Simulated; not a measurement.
# YTe: one input, then a changed one

The cell is COD entry 9008769, as deposited and not checked against the literature; nothing was relaxed. The listed cell was then made from it by scaling, straining or moving an atom.

First run: DFT, PBE, all-electron LAPW, scalar-relativistic.

Command: `dft run input.yaml --threads 1 --pin off --max-ram 2048MiB --backend cpu --events-out ev --progress --plain --runs-dir out` The run took about 25 s on 1 thread of a shared machine.

```yaml
crystal:
  lattice:
    - [0.0, 2.985817879, 2.985817879]
    - [2.985817879, 0.0, 2.985817879]
    - [2.985817879, 2.985817879, 0.0]
  atoms:
    - { symbol: "Y", position: [0.0, 0.0, 0.0] }
    - { symbol: Te, position: [0.5, 0.5, 0.5] }
kpoints:
  mp_grid: { grid: [12, 12, 12] }
scf:
  occupations: { method: fermi_dirac, width: 0.05 }
hamiltonian:
  xc: pbe
  pseudopotentials: { kind: all_electron, lapw: { basis_error: 0.0005 } }
output:
  forces: true
  stress: true
  eigenvalues: true
```

Result: converged; pressure 7.46 GPa; 8 SCF iterations.

Spin polarisation is left out, and whether a magnetic state lies lower isn't shown here.

No spin–orbit coupling, which matters for the heavy atoms here.

The input is then changed:

```diff
@@ -8,7 +8,9 @@
     - { symbol: Te, position: [0.5, 0.5, 0.5] }
 kpoints:
-  mp_grid: { grid: [12, 12, 12] }
+  mp_grid: { grid: [4, 4, 4] }
 scf:
   occupations: { method: fermi_dirac, width: 0.05 }
+  convergence: { dr2_threshold: 1.0e-06 }
+  mixing: { algorithm: anderson, beta: 0.2 }
 hamiltonian:
   xc: pbe
```

Question: What does the second run give?

Answer: It converged; energy at zero smearing -3.1 meV/atom from the first run; pressure 7.58 GPa; 7 SCF iterations.

The results part of its log:

```
SCF 1 converged in 7 iterations: F = -277006.228571 eV  dr2 = 3.68e-8
SCF converged after 7 iterations
Stability not checked: this state was not tested for a lower state beside it, because the mixer in use, unlike msr1, does not test its closes by its own steps (another_mixer; see scf.mixing.algorithm and scf.lower_state_search)
Free energy (F): -277006.228571 eV
Harris-Foulkes:  -277006.228571 eV  (|F-HF|=5.68e-8)
Internal energy: -277006.211387 eV  (E = F + TS)
E sigma→0 (E₀):  -277006.219979 eV
Entropy (-TS):   -0.017184 eV (-8.592 meV/atom)
Fermi energy:    15.120277 eV
--- Per-component energies (eV) ---
  E_band       = -4017.849129
  E_kinetic    = 290263.960970
  E_xc         = -7780.078189
  E_electrostatic = -559490.094168  (all electrons and nuclei)
  E_smearing   = -0.017184  (= −TS)
  E_closure    = 0.000000  (closes the sum)
  E_atoms      = -276995.967687  (free atoms, spherical and without spin; not in F)
  Σ components = -277006.228571   (vs F -277006.228571, Δ=0.00e0)
  Basis errors (estimates in eV, not in F): energy 1.7e-4 per atom: plane waves 1.5e-4 (7.9e-5 summed), levels above the bands 1.4e-49, relativity 2.2e-8, radial functions 1.9e-5, core shells 6.7e-7; eigenvalues (radial functions only) 1.2e-6; not estimated: angular momenta, meshes, grids; target (lapw.basis_error) 5.0e-4; muffin-tin radii Y 1.456 Å, Te 1.530 Å
--- Forces (eV/Å), atoms counted from 1 ---
  atom   1  Y      0.00000000    -0.00000000     0.00000000
  atom   2  Te    -0.00000000    -0.00000000     0.00000000
  max |Σ_I F_I| component: 8.15e-30 eV/Å
--- Stress (GPa, compression-positive) ---
        7.581869       0.000000      -0.000000
        0.000000       7.581869       0.000000
       -0.000000       0.000000       7.581869
  P = ⅓ Tr σ = 7.5819 GPa (75.819 kbar)
--- Band table (eV; the first three rows and the last of 8) ---
  k-point 0: bands = ["-266.6140", "-266.6140", "-266.6140", "-145.0863", "-131.2197", "-131.2197", "-131.2193", "-131.2193", "-131.2193", "-95.1301", "-95.1301", "-95.1301", "-28.2048", "-22.5086", "-22.5086", "-22.4761", "-22.4761", "-22.4761", "-8.2258", "-8.2258", "-8.2258", "1.9183", "13.2654", "13.2654", "13.2654", "15.0830", "15.0830", "15.0830", "15.7616", "15.7616", "17.3968"]
  k-point 1: bands = ["-266.6140", "-266.6140", "-266.6140", "-145.0863", "-131.2197", "-131.2197", "-131.2193", "-131.2193", "-131.2193", "-95.1301", "-95.1301", "-95.1301", "-28.2000", "-22.5091", "-22.5091", "-22.4758", "-22.4753", "-22.4753", "-8.3218", "-8.2267", "-8.2267", "2.4989", "10.5685", "11.8515", "11.8515", "15.6552", "15.9465", "15.9465", "18.2008", "18.2008", "19.6443"]
  k-point 2: bands = ["-266.6140", "-266.6140", "-266.6140", "-145.0863", "-131.2197", "-131.2197", "-131.2193", "-131.2193", "-131.2193", "-95.1301", "-95.1301", "-95.1301", "-28.1952", "-22.5097", "-22.5097", "-22.4754", "-22.4745", "-22.4745", "-8.4140", "-8.2275", "-8.2275", "3.2350", "8.8223", "11.0990", "11.0990", "17.0838", "17.2982", "17.2982", "17.5016", "20.2079", "20.2079"]
  k-point 7: bands = ["-266.6140", "-266.6140", "-266.6140", "-145.0863", "-131.2197", "-131.2197", "-131.2193", "-131.2193", "-131.2193", "-95.1301", "-95.1301", "-95.1301", "-28.1941", "-22.5086", "-22.5048", "-22.4751", "-22.4751", "-22.4731", "-8.3225", "-8.3225", "-8.2848", "3.0443", "10.6390", "10.6390", "10.6879", "16.2522", "16.2522", "17.0808", "18.1661", "18.3309", "21.9657"]
```
